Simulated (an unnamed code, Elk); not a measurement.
Density of states of LiCl

```cif
data_structure
_symmetry_space_group_name_H-M 'P 1'
_symmetry_Int_Tables_number 1
_cell_length_a 3.6271
_cell_length_b 3.6271
_cell_length_c 3.6271
_cell_angle_alpha 60.000
_cell_angle_beta 60.000
_cell_angle_gamma 60.000
_cell_volume 33.74
loop_
_atom_site_label
_atom_site_type_symbol
_atom_site_fract_x
_atom_site_fract_y
_atom_site_fract_z
_atom_site_occupancy
Li1 Li 0.00000 0.00000 0.00000 1
Cl1 Cl 0.50000 0.50000 0.50000 1
```

The runs use the primitive cell with vectors (0.000, 2.565, 2.565), (2.565, 0.000, 2.565), (2.565, 2.565, 0.000) Å, to which the k mesh refers.

The cell is COD entry 1011314, as deposited and not checked against the literature; nothing was relaxed. It is an old determination, and later ones may differ.

These are results of Elk 11.2.3 with local patches, DFT, PBE, all-electron APW+lo, Dirac cores, scalar-relativistic bands, not measurements.

The runs use a Γ-centred 9×9×9 k mesh, Fermi–Dirac smearing of 0.0272 eV, R·Kmax = 8 on the mean sphere radius, lmax = 10, no spin polarisation; Elk's stock basis has no local orbital for empty d or f shells, so empty levels can lie too high; the unnamed code's LAPW agrees with Elk's plain run of this crystal within 0.15 eV in the gap (where the two part, Elk's levels and gaps are left out).

States per eV and cell, averaged over 0.6 eV, from -3.2 to 0.6 eV, with energies (bin centres) from the valence-band top; empty bins are left out. The partial columns, the largest 3 alone, are parts inside the muffin-tin spheres by angular momentum, or the part between the spheres (interstitial), summed over atoms of an element.

| E (eV) | total | Cl p | interstitial | Li p |
| --- | --- | --- | --- | --- |
| -3.0 | 0.13 | 0.08 | 0.05 | 0.00 |
| -2.5 | 2.07 | 1.20 | 0.81 | 0.03 |
| -1.9 | 1.40 | 0.85 | 0.50 | 0.02 |
| -1.3 | 1.87 | 1.24 | 0.59 | 0.03 |
| -0.7 | 3.14 | 2.25 | 0.84 | 0.03 |
| -0.2 | 1.75 | 1.32 | 0.41 | 0.01 |
| 0.4 | 0.01 | 0.01 | 0.00 | 0.00 |

(1) Which of the resolved shells contributes most in the top eV of the valence band?

## Answers

(1) Cl p, with 73 % of all states there; Li p follows with 1 %.

Wall times with 2 atoms in the input: unnamed code, 3.5 s, on one thread (processor not recorded). The unnamed code was a development build.
